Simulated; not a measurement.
**SCF settings and convergence: V**

V is taken as a measured crystal structure (space group Im-3m), 1 atom in the cell. Source: COD entry 4117482; it may be a high-temperature, high-pressure or metastable form.

```yaml
crystal:
  lattice:
    - [-1.51016, 1.51016, 1.51016]
    - [1.51016, -1.51016, 1.51016]
    - [1.51016, 1.51016, -1.51016]
  atoms:
    - { symbol: V, position: [0.00000, 0.00000, 0.00000] }
```

Atoms are numbered from 1 in the order listed.

Method: DFT, PBE, PAW, plane waves, scalar-relativistic.

```yaml
plane_wave_cutoff: 420 eV
k_point_mesh: 11×11×11 (Γ-centred)
occupations: Fermi–Dirac smearing, 0.1 eV
valence_electrons: 13
spin: collinear, starting moments V1 2.00 μB
```

The starting density is a sum of atomic densities. β is the mixing step of the charge; the magnetisation has a step of its own, which the program sets unless it is named.

With one magnetic atom in the cell its copies can only be parallel; orders in a larger cell may lie lower. Only one magnetic start was run, with no search, so the state need not be the lowest.

Command:
```sh
dft run input.yaml --threads 2 --pin off --max-ram 5120MiB --backend cpu --events-out ev --progress --plain --runs-dir out
```

Machine: 2 threads of Arm Neoverse V2, with other jobs on the host.

One run per row. The search for lower states is off throughout, and rows that name a mixer don't switch to direct minimisation unless they say so. “A, then B” is a new run with the settings A changed by B. Counts include iterations that the program adds to test a close or to solve more bands, and some failed runs stop two short of their limit.

| settings | iteration limit | outcome | wall time (s) | result against the default run |
| --- | --- | --- | --- | --- |
| default SCF settings | default | converged in 15 iterations | 1.4 | reference |
| Broyden, β 0.3, preconditioner local Kerker | 70 | converged in 22 iterations | 2.1 | the same free energy |
| density-residual threshold 1e-11 eV | default | converged in 15 iterations | 1.1 | the same free energy |
| density-residual threshold 1e-2 eV | default | converged in 15 iterations | 1.4 | the same free energy, the program's other tests kept it going past the loose threshold |
| linear mixing, β 0.7, no preconditioner | 70 | not converged after 70 iterations | 5.5 | cycles |
| linear mixing, β 0.7, no preconditioner, then Kerker preconditioner added | 70 | converged in 41 iterations | 2.7 | the same free energy |
| linear mixing, β 0.7, no preconditioner, then a switch to direct minimisation allowed after 20 iterations, with a limit of 70 | 70 | converged in 55 iterations | 6.1 | the same free energy |
| linear mixing, β 0.7, no preconditioner, then mixing history raised to 8 | 70 | converged in 18 iterations | 1.3 | the same free energy |
| linear mixing, β 0.7, no preconditioner, then β lowered to 0.175 | 70 | not converged after 70 iterations | 3.1 | slow |
| cold smearing, width 0.3 eV | 70 | converged in 15 iterations | 1.1 | free energy shifted by +33.7 meV/atom, zero-width estimate shifted by +3.8 meV/atom, pressure -4.1 GPa against -3.7 |
| direct minimisation | 150 | converged in 11 iterations | 2.6 | the same free energy |
| Anderson, β 0.02, history 8, no preconditioner | 70 | converged in 69 iterations | 3.7 | the same free energy |
| 2 bands beyond the filled ones | 70 | converged in 15 iterations | 1.1 | the same free energy |
| density-residual threshold 1e-3 eV | default | converged in 15 iterations | 1.2 | the same free energy, the program's other tests kept it going past the loose threshold |
| Broyden, β 0.9, history 3, no preconditioner | 70 | converged in 19 iterations | 1.4 | the same free energy |

With the default settings (MSR1 mixing, preconditioner none) the run converges, non-magnetic, no gap on the k-mesh. At the default threshold and band count the same state takes 11 iterations at best (“direct minimisation”) and 69 at worst (“Anderson, β 0.02, history 8, no preconditioner”). 2 of 15 runs gave no result.
